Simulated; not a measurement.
Energy, volume and coordination in MgI2

Theory: DFT PBE, scalar-relativistic, plane waves, PAW. All cells share a 420 eV cutoff and Γ-centred k meshes spaced at most about 0.3 Å⁻¹ (2π included). No spin polarisation.

These are static total energies at zero pressure. Rows are sorted by volume; energies count from the lowest form computed. Coordination counts I atoms around Mg (those within 1.25 times the shortest such distance or 1.15 times the sum of covalent radii; a plus sign parts nearer from farther groups). The table shows 5 of 10 forms computed.

| row | form | source | atoms | coordination | V (Å³/atom) | gap on mesh (eV) | ΔE (meV/atom) |
| --- | --- | --- | --- | --- | --- | --- | --- |
| 1 | fluorite type, Fm-3m | invented | 3 | Mg 8 | 35.6 | 0.59 | 443 |
| 2 | P4/nmm | invented | 6 | Mg 1+4 | 36.1 | 0.45 | ? |
| 3 | I4/mmm | invented | 3 | Mg 8 | 37.1 | 0.36 | 453 |
| 4 | cadmium iodide type, P-3m1 | COD | 3 | Mg 6 | 40.2 | 3.63 | 0 |
| 5 | P-1 | invented | 6 | Mg 4 | 51.6 | 3.34 | 40 |

The cell of row 2:

```cif
data_structure
_symmetry_space_group_name_H-M 'P4/nmm:1'
_symmetry_Int_Tables_number 129
_cell_length_a 5.6972
_cell_length_b 5.6972
_cell_length_c 6.6670
_cell_angle_alpha 90.000
_cell_angle_beta 90.000
_cell_angle_gamma 90.000
_cell_volume 216.40
loop_
_atom_site_label
_atom_site_type_symbol
_atom_site_symmetry_multiplicity
_atom_site_Wyckoff_symbol
_atom_site_fract_x
_atom_site_fract_y
_atom_site_fract_z
_atom_site_occupancy
Mg1 Mg 2 c 0.00000 0.50000 0.82286 1
I1 I 2 a 0.00000 0.00000 0.00000 1
I2 I 2 c 0.00000 0.50000 0.42950 1
```

Question: How far above the lowest form does the open row lie?

Answer: 277 meV/atom, which puts it above row 5 and below row 1. Counting I atoms around Mg, row 2 has Mg 1+4 and the lowest form (row 4) has Mg 6.

The lowest form is a structure that the Crystallography Open Database (COD) lists.

Weakly bound directions are ill-defined at this level, which has no dispersion term (P-3m1, P-1, P4/nmm, I4/mmm), and this can change margins and order among such cells. These runs have no spin–orbit coupling, which can matter for I. Kohn–Sham gaps at this level usually fall short of measured ones. The missing spin–orbit coupling can work the other way here. Cells relaxed within their symmetry can be saddle points. Some types were kept out of the candidates beforehand, so the set may lack a known form.
